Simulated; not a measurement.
# CaCl2: consecutive steps of a trajectory

Computed with an electronic-structure code, DFT PBE, scalar-relativistic, plane waves, PAW. Settings: plane waves to 420 eV, k-mesh 2×2×1 (shifted by 0.5, 0.5, 0.0 steps), Fermi–Dirac smearing 0.039 eV. The mesh is coarse. No spin polarisation.

18 atoms, starting at 1.01 times the perfect crystal's volume (space group P4_2/mnm, the cell as given, not relaxed at this level); constant energy, velocities drawn at 450 K, fixed cell; 50 steps of 6 fs. The run is short and not equilibrated. The time step is on the long side.

Positions in Å, velocities in 0.01 Å/fs, forces in eV/Å; dE is the potential energy from the first frame shown.

```xyz
18
Lattice="0.0000 -6.4265 4.1982 -6.4265 0.0000 4.1982 -6.4265 -6.4265 -4.1982" Properties=species:S:1:pos:R:3:v100:R:3:forces:R:3 pbc="T T T" time_fs=102.00 dE_eV=0.0000 T_K=211
Ca   -3.1522   -3.2448    2.2430    0.0334   -0.1218   -0.1040   -0.0569   -0.0554   -0.6005
Ca   -9.7579   -9.5585    2.0884   -0.0559    0.0429    0.0721    0.2283    0.1212   -0.1540
Ca   -9.8564   -9.7706    6.2915   -0.3118   -0.1457   -0.4180    0.3019    0.1645    0.2361
Ca   -6.6525   -6.2131    0.0454    0.1237    0.3612   -0.1693    0.3256   -0.0676   -0.2180
Ca   -6.3474   -6.4595    4.1823    0.1336   -0.0715   -0.2191    0.1542   -0.4866   -0.0918
Ca   -0.0376    0.0183   -0.1307    0.1039    0.1416    0.2245   -0.2279   -0.2164    0.5061
Cl   -2.1430   -1.8024    0.0835   -0.1336    0.0227    0.0911   -0.0327   -0.2097   -0.1041
Cl   -8.4910   -8.1440   -0.0054   -0.0513    0.3914    0.1759   -0.1920   -0.2493    0.1555
Cl   -8.2814   -8.6585    4.2016   -0.1125   -0.2138    0.1475    0.0545    0.3255    0.0902
Cl   -1.0628   -5.0547    1.9351    0.2385    0.1338   -0.1489   -0.0731    0.1069    0.1389
Cl   -7.6590  -11.3815    2.0087    0.0304    0.3005    0.3253    0.2107   -0.1472    0.0146
Cl   -7.6059   -4.9843    2.2938   -0.0102    0.0329    0.1651   -0.0608   -0.1098   -0.1010
Cl   -4.4194   -4.7706    0.0754    0.0705    0.0265   -0.5352    0.3593    0.5886   -0.0172
Cl   -4.0375   -4.8846    4.2158    0.0706   -0.1150    0.2550   -0.2643    0.2438    0.0728
Cl  -10.9789  -10.8805    4.0410   -0.0430   -0.0895    0.4922   -0.0427   -0.1414    0.2592
Cl   -5.2875   -1.5412    2.1780   -0.1614   -0.2561    0.2831   -0.1077    0.1490   -0.1017
Cl  -11.6020   -7.5273    2.1183    0.2588   -0.2711   -0.2594   -0.1445   -0.0580   -0.1067
Cl   -5.0319   -7.6217    2.0141   -0.1873   -0.1959   -0.2979   -0.4319    0.0419    0.0217
18
Lattice="0.0000 -6.4265 4.1982 -6.4265 0.0000 4.1982 -6.4265 -6.4265 -4.1982" Properties=species:S:1:pos:R:3:v100:R:3:forces:R:3 pbc="T T T" time_fs=108.00 dE_eV=0.0018 T_K=210
Ca   -3.1504   -3.2524    2.2341    0.0264   -0.1261   -0.1849   -0.0398   -0.0039   -0.5197
Ca   -9.7603   -9.5554    2.0920   -0.0226    0.0579    0.0509    0.2330    0.0862   -0.1406
Ca   -9.8738   -9.7787    6.2675   -0.2609   -0.1186   -0.3762    0.4028    0.2109    0.3427
Ca   -6.6437   -6.1917    0.0343    0.1658    0.3460   -0.1951    0.2576   -0.1424   -0.1398
Ca   -6.3387   -6.4659    4.1688    0.1544   -0.1416   -0.2271    0.1334   -0.4835   -0.0197
Ca   -0.0323    0.0259   -0.1151    0.0663    0.1063    0.2916   -0.2931   -0.2723    0.4226
Cl   -2.1512   -1.8020    0.0885   -0.1376   -0.0089    0.0743   -0.0168   -0.1771   -0.1022
Cl   -8.4950   -8.1218    0.0060   -0.0833    0.3469    0.1965   -0.2002   -0.2961    0.0973
Cl   -8.2879   -8.6698    4.2109   -0.1022   -0.1584    0.1607    0.0719    0.3522    0.0719
Cl   -1.0489   -5.0461    1.9268    0.2276    0.1488   -0.1239   -0.0607    0.0762    0.1668
Cl   -7.6561  -11.3642    2.0283    0.0657    0.2747    0.3221    0.2208   -0.1685   -0.0532
Cl   -7.6068   -4.9829    2.3032   -0.0186    0.0143    0.1452   -0.0421   -0.1174   -0.1419
Cl   -4.4134   -4.7662    0.0432    0.1291    0.1204   -0.5322    0.3578    0.5604    0.0529
Cl   -4.0345   -4.8903    4.2315    0.0295   -0.0746    0.2628   -0.2393    0.2504    0.0232
Cl  -10.9817  -10.8865    4.0718   -0.0498   -0.1119    0.5210   -0.0411   -0.1330    0.0927
Cl   -5.2977   -1.5559    2.1944   -0.1786   -0.2307    0.2649   -0.1023    0.1625   -0.1210
Cl  -11.5871   -7.5438    2.1022    0.2293   -0.2752   -0.2730   -0.2158    0.0074   -0.0602
Cl   -5.0453   -7.6332    1.9964   -0.2573   -0.1853   -0.2938   -0.4259    0.0881    0.0284
18
Lattice="0.0000 -6.4265 4.1982 -6.4265 0.0000 4.1982 -6.4265 -6.4265 -4.1982" Properties=species:S:1:pos:R:3:v100:R:3:forces:R:3 pbc="T T T" time_fs=114.00 dE_eV=0.0088 T_K=207
Ca   -3.1490   -3.2600    2.2208    0.0213   -0.1236   -0.2530   -0.0301    0.0379   -0.4236
Ca   -9.7606   -9.5515    2.0945    0.0112    0.0670    0.0320    0.2359    0.0409   -0.1200
Ca   -9.8877   -9.7849    6.2464   -0.1953   -0.0837   -0.3194    0.5059    0.2735    0.4445
Ca   -6.6326   -6.1716    0.0220    0.1981    0.3197   -0.2086    0.1891   -0.2210   -0.0472
Ca   -6.3289   -6.4765    4.1551    0.1713   -0.2093   -0.2241    0.1004   -0.4538    0.0616
Ca   -0.0296    0.0311   -0.0958    0.0200    0.0640    0.3450   -0.3473   -0.3134    0.3170
Cl   -2.1596   -1.8034    0.0924   -0.1391   -0.0346    0.0575   -0.0010   -0.1380   -0.1028
Cl   -8.5010   -8.1024    0.0182   -0.1152    0.2963    0.2076   -0.1900   -0.3229    0.0385
Cl   -8.2937   -8.6775    4.2209   -0.0894   -0.0993    0.1705    0.0846    0.3722    0.0484
Cl   -1.0355   -5.0368    1.9202    0.2190    0.1580   -0.0950   -0.0444    0.0370    0.1882
Cl   -7.6511  -11.3486    2.0474    0.1015    0.2463    0.3079    0.2181   -0.1792   -0.1205
Cl   -7.6081   -4.9826    2.3112   -0.0236   -0.0057    0.1189   -0.0184   -0.1278   -0.1806
Cl   -4.4039   -4.7562    0.0115    0.1855    0.2077   -0.5174    0.3334    0.5088    0.1284
Cl   -4.0339   -4.8935    4.2474   -0.0074   -0.0335    0.2624   -0.2123    0.2538   -0.0278
Cl  -10.9848  -10.8939    4.1035   -0.0569   -0.1335    0.5212   -0.0449   -0.1315   -0.0900
Cl   -5.3089   -1.5689    2.2098   -0.1944   -0.2034    0.2440   -0.0915    0.1714   -0.1354
Cl  -11.5744   -7.5603    2.0856    0.1886   -0.2688   -0.2784   -0.2828    0.0707   -0.0066
Cl   -5.0628   -7.6439    1.9789   -0.3251   -0.1682   -0.2892   -0.4047    0.1216    0.0279
18
Lattice="0.0000 -6.4265 4.1982 -6.4265 0.0000 4.1982 -6.4265 -6.4265 -4.1982" Properties=species:S:1:pos:R:3:v100:R:3:forces:R:3 pbc="T T T" time_fs=120.00 dE_eV=0.0215 T_K=202
Ca   -3.1479   -3.2672    2.2038    0.0172   -0.1160   -0.3064   -0.0276    0.0673   -0.3160
Ca   -9.7589   -9.5473    2.0959    0.0454    0.0694    0.0164    0.2363   -0.0085   -0.0960
Ca   -9.8972   -9.7887    6.2291   -0.1151   -0.0387   -0.2492    0.6035    0.3485    0.5269
Ca   -6.6199   -6.1533    0.0093    0.2209    0.2822   -0.2082    0.1275   -0.2983    0.0530
Ca   -6.3182   -6.4910    4.1419    0.1827   -0.2710   -0.2090    0.0581   -0.4005    0.1477
Ca   -0.0299    0.0336   -0.0737   -0.0330    0.0171    0.3821   -0.3872   -0.3366    0.1968
Cl   -2.1679   -1.8062    0.0954   -0.1381   -0.0536    0.0403    0.0134   -0.0939   -0.1085
Cl   -8.5088   -8.0862    0.0309   -0.1441    0.2429    0.2092   -0.1643   -0.3314   -0.0192
Cl   -8.2987   -8.6817    4.2314   -0.0749   -0.0374    0.1762    0.0936    0.3859    0.0206
Cl   -1.0226   -5.0271    1.9154    0.2130    0.1605   -0.0631   -0.0290   -0.0061    0.2025
Cl   -7.6439  -11.3347    2.0652    0.1359    0.2170    0.2830    0.2031   -0.1795   -0.1848
Cl   -7.6096   -4.9836    2.3175   -0.0243   -0.0275    0.0867    0.0096   -0.1401   -0.2134
Cl   -4.3911   -4.7412   -0.0189    0.2360    0.2847   -0.4897    0.2847    0.4344    0.2107
Cl   -4.0354   -4.8943    4.2630   -0.0398    0.0079    0.2537   -0.1851    0.2523   -0.0785
Cl  -10.9885  -10.9025    4.1343   -0.0647   -0.1553    0.4918   -0.0516   -0.1353   -0.2693
Cl   -5.3210   -1.5803    2.2237   -0.2081   -0.1751    0.2209   -0.0758    0.1752   -0.1474
Cl  -11.5645   -7.5761    2.0688    0.1376   -0.2527   -0.2746   -0.3417    0.1273    0.0534
Cl   -5.0843   -7.6534    1.9617   -0.3882   -0.1469   -0.2852   -0.3675    0.1392    0.0214
18
Lattice="0.0000 -6.4265 4.1982 -6.4265 0.0000 4.1982 -6.4265 -6.4265 -4.1982" Properties=species:S:1:pos:R:3:v100:R:3:forces:R:3 pbc="T T T" time_fs=126.00 dE_eV=0.0377 T_K=194
Ca   -3.1470   -3.2739    2.1840    0.0130   -0.1052   -0.3436   -0.0310    0.0833   -0.1991
Ca   -9.7552   -9.5432    2.0965    0.0791    0.0647    0.0044    0.2315   -0.0557   -0.0707
Ca   -9.9015   -9.7895    6.2165   -0.0221    0.0172   -0.1700    0.6845    0.4257    0.5702
Ca   -6.6061   -6.1377   -0.0030    0.2357    0.2341   -0.1934    0.0773   -0.3686    0.1520
Ca   -6.3070   -6.5090    4.1300    0.1877   -0.3235   -0.1814    0.0101   -0.3272    0.2343
Ca   -0.0336    0.0331   -0.0499   -0.0906   -0.0317    0.4013   -0.4100   -0.3390    0.0693
Cl   -2.1761   -1.8099    0.0973   -0.1349   -0.0650    0.0215    0.0257   -0.0464   -0.1212
Cl   -8.5183   -8.0732    0.0433   -0.1679    0.1893    0.2015   -0.1275   -0.3249   -0.0748
Cl   -8.3027   -8.6820    4.2420   -0.0591    0.0263    0.1770    0.0996    0.3936   -0.0105
Cl   -1.0099   -5.0175    1.9126    0.2091    0.1561   -0.0294   -0.0189   -0.0485    0.2096
Cl   -7.6348  -11.3225    2.0813    0.1670    0.1884    0.2482    0.1775   -0.1705   -0.2420
Cl   -7.6111   -4.9859    2.3216   -0.0202   -0.0515    0.0499    0.0402   -0.1530   -0.2378
Cl   -4.3756   -4.7220   -0.0473    0.2766    0.3479   -0.4481    0.2127    0.3395    0.2997
Cl   -4.0387   -4.8926    4.2778   -0.0680    0.0484    0.2369   -0.1595    0.2445   -0.1275
Cl  -10.9926  -10.9125    4.1625   -0.0734   -0.1775    0.4354   -0.0540   -0.1369   -0.4217
Cl   -5.3339   -1.5899    2.2363   -0.2188   -0.1466    0.1959   -0.0558    0.1735   -0.1589
Cl  -11.5579   -7.5906    2.0526    0.0781   -0.2282   -0.2606   -0.3880    0.1721    0.1183
Cl   -5.1094   -7.6615    1.9447   -0.4439   -0.1242   -0.2825   -0.3145    0.1386    0.0108
18
Lattice="0.0000 -6.4265 4.1982 -6.4265 0.0000 4.1982 -6.4265 -6.4265 -4.1982" Properties=species:S:1:pos:R:3:v100:R:3:forces:R:3 pbc="T T T" time_fs=132.00 dE_eV=0.0532 T_K=187
Ca   -3.1463   -3.2798    2.1625    0.0080   -0.0929   -0.3634   -0.0381    0.0865   -0.0748
Ca   -9.7494   -9.5395    2.0964    0.1115    0.0538   -0.0040    0.2172   -0.0956   -0.0453
Ca   -9.8999   -9.7866    6.2087    0.0805    0.0834   -0.0887    0.7363    0.4904    0.5561
Ca   -6.5916   -6.1253   -0.0140    0.2441    0.1766   -0.1651    0.0387   -0.4268    0.2399
Ca   -6.2957   -6.5299    4.1201    0.1855   -0.3644   -0.1416   -0.0395   -0.2384    0.3171
Ca   -0.0408    0.0298   -0.0255   -0.1501   -0.0793    0.4021   -0.4137   -0.3193   -0.0588
Cl   -2.1841   -1.8140    0.0980   -0.1299   -0.0686    0.0001    0.0355    0.0027   -0.1416
Cl   -8.5290   -8.0635    0.0550   -0.1852    0.1377    0.1850   -0.0844   -0.3075   -0.1277
Cl   -8.3057   -8.6785    4.2526   -0.0426    0.0907    0.1726    0.1033    0.3956   -0.0436
Cl   -0.9975   -5.0084    1.9119    0.2062    0.1450    0.0048   -0.0173   -0.0866    0.2098
Cl   -7.6239  -11.3121    2.0950    0.1932    0.1619    0.2049    0.1442   -0.1544   -0.2874
Cl   -7.6121   -4.9897    2.3235   -0.0111   -0.0774    0.0099    0.0711   -0.1647   -0.2525
Cl   -4.3580   -4.6995   -0.0727    0.3039    0.3942   -0.3915    0.1214    0.2286    0.3927
Cl   -4.0436   -4.8885    4.2914   -0.0922    0.0871    0.2123   -0.1367    0.2296   -0.1737
Cl  -10.9973  -10.9239    4.1866   -0.0812   -0.1990    0.3581   -0.0420   -0.1258   -0.5248
Cl   -5.3473   -1.5979    2.2472   -0.2260   -0.1189    0.1689   -0.0321    0.1663   -0.1711
Cl  -11.5551   -7.6035    2.0375    0.0123   -0.1978   -0.2357   -0.4170    0.2000    0.1866
Cl   -5.1376   -7.6683    1.9278   -0.4897   -0.1031   -0.2817   -0.2467    0.1196   -0.0010
18
Lattice="0.0000 -6.4265 4.1982 -6.4265 0.0000 4.1982 -6.4265 -6.4265 -4.1982" Properties=species:S:1:pos:R:3:v100:R:3:forces:R:3 pbc="T T T" time_fs=138.00 dE_eV=0.0636 T_K=183
Ca   -3.1460   -3.2850    2.1404    0.0019   -0.0810   -0.3649   -0.0463    0.0787    0.0546
Ca   -9.7418   -9.5367    2.0960    0.1409    0.0379   -0.0087    0.1898   -0.1250   -0.0201
Ca   -9.8919   -9.7795    6.2058    0.1878    0.1569   -0.0139    0.7488    0.5277    0.4786
Ca   -6.5768   -6.1165   -0.0228    0.2475    0.1120   -0.1256    0.0087   -0.4684    0.3066
Ca   -6.2847   -6.5528    4.1130    0.1764   -0.3917   -0.0904   -0.0866   -0.1391    0.3915
Ca   -0.0516    0.0236   -0.0017   -0.2086   -0.1224    0.3847   -0.3970   -0.2774   -0.1815
Cl   -2.1917   -1.8181    0.0973   -0.1236   -0.0642   -0.0252    0.0418    0.0513   -0.1683
Cl   -8.5405   -8.0567    0.0655   -0.1953    0.0895    0.1601   -0.0398   -0.2829   -0.1772
Cl   -8.3078   -8.6711    4.2627   -0.0256    0.1550    0.1627    0.1051    0.3923   -0.0779
Cl   -0.9852   -5.0001    1.9132    0.2026    0.1283    0.0386   -0.0258   -0.1181    0.2035
Cl   -7.6116  -11.3031    2.1059    0.2138    0.1383    0.1557    0.1070   -0.1344   -0.3162
Cl   -7.6124   -4.9952    2.3228    0.0028   -0.1050   -0.0317    0.0996   -0.1730   -0.2567
Cl   -4.3391   -4.6747   -0.0942    0.3152    0.4218   -0.3200    0.0176    0.1087    0.4833
Cl   -4.0498   -4.8821    4.3033   -0.1129    0.1228    0.1805   -0.1175    0.2078   -0.2162
Cl  -11.0024  -10.9364    4.2055   -0.0853   -0.2169    0.2691   -0.0079   -0.0933   -0.5656
Cl   -5.3610   -1.6042    2.2565   -0.2291   -0.0928    0.1399   -0.0058    0.1537   -0.1841
Cl  -11.5564   -7.6143    2.0243   -0.0565   -0.1646   -0.1996   -0.4254    0.2076    0.2556
Cl   -5.1681   -7.6739    1.9108   -0.5234   -0.0865   -0.2826   -0.1663    0.0836   -0.0098
```

Q: What is the next frame?

A:
```xyz
18
Lattice="0.0000 -6.4265 4.1982 -6.4265 0.0000 4.1982 -6.4265 -6.4265 -4.1982" Properties=species:S:1:pos:R:3:v100:R:3:forces:R:3 pbc="T T T" time_fs=144.00 dE_eV=0.0665 T_K=181
Ca   -3.1461   -3.2896    2.1187   -0.0053   -0.0707   -0.3475   -0.0533    0.0629    0.1857
Ca   -9.7325   -9.5350    2.0954    0.1653    0.0185   -0.0098    0.1482   -0.1426    0.0042
Ca   -9.8773   -9.7678    6.2071    0.2937    0.2331    0.0459    0.7180    0.5273    0.3496
Ca   -6.5619   -6.1118   -0.0290    0.2469    0.0428   -0.0787   -0.0178   -0.4895    0.3431
Ca   -6.2745   -6.5769    4.1093    0.1610   -0.4042   -0.0295   -0.1265   -0.0343    0.4521
Ca   -0.0658    0.0151    0.0206   -0.2632   -0.1579    0.3504   -0.3594   -0.2146   -0.2931
Cl   -2.1989   -1.8217    0.0949   -0.1166   -0.0521   -0.0551    0.0441    0.0968   -0.1981
Cl   -8.5524   -8.0527    0.0742   -0.1984    0.0456    0.1274    0.0022   -0.2547   -0.2227
Cl   -8.3088   -8.6599    4.2721   -0.0084    0.2184    0.1471    0.1052    0.3839   -0.1127
Cl   -0.9732   -4.9930    1.9165    0.1969    0.1071    0.0708   -0.0443   -0.1418    0.1911
Cl   -7.5983  -11.2955    2.1137    0.2282    0.1180    0.1034    0.0695   -0.1137   -0.3243
Cl   -7.6117   -5.0023    2.3196    0.0209   -0.1334   -0.0731    0.1224   -0.1756   -0.2505
Cl   -4.3201   -4.6489   -0.1111    0.3093    0.4298   -0.2348   -0.0896   -0.0107    0.5604
Cl   -4.0571   -4.8737    4.3131   -0.1308    0.1545    0.1421   -0.1018    0.1802   -0.2542
Cl  -11.0075  -10.9499    4.2189   -0.0819   -0.2276    0.1784    0.0494   -0.0379   -0.5458
Cl   -5.3748   -1.6090    2.2640   -0.2277   -0.0691    0.1088    0.0222    0.1366   -0.1972
Cl  -11.5619   -7.6232    2.0136   -0.1248   -0.1317   -0.1524   -0.4120    0.1946    0.3221
Cl   -5.2004   -7.6787    1.8938   -0.5432   -0.0770   -0.2842   -0.0764    0.0334   -0.0096
```

Cost: 1 run of about 3 core-minutes (earlier runs that led there not counted), on Intel Xeon 6975P-C (Granite Rapids) (shared hosts).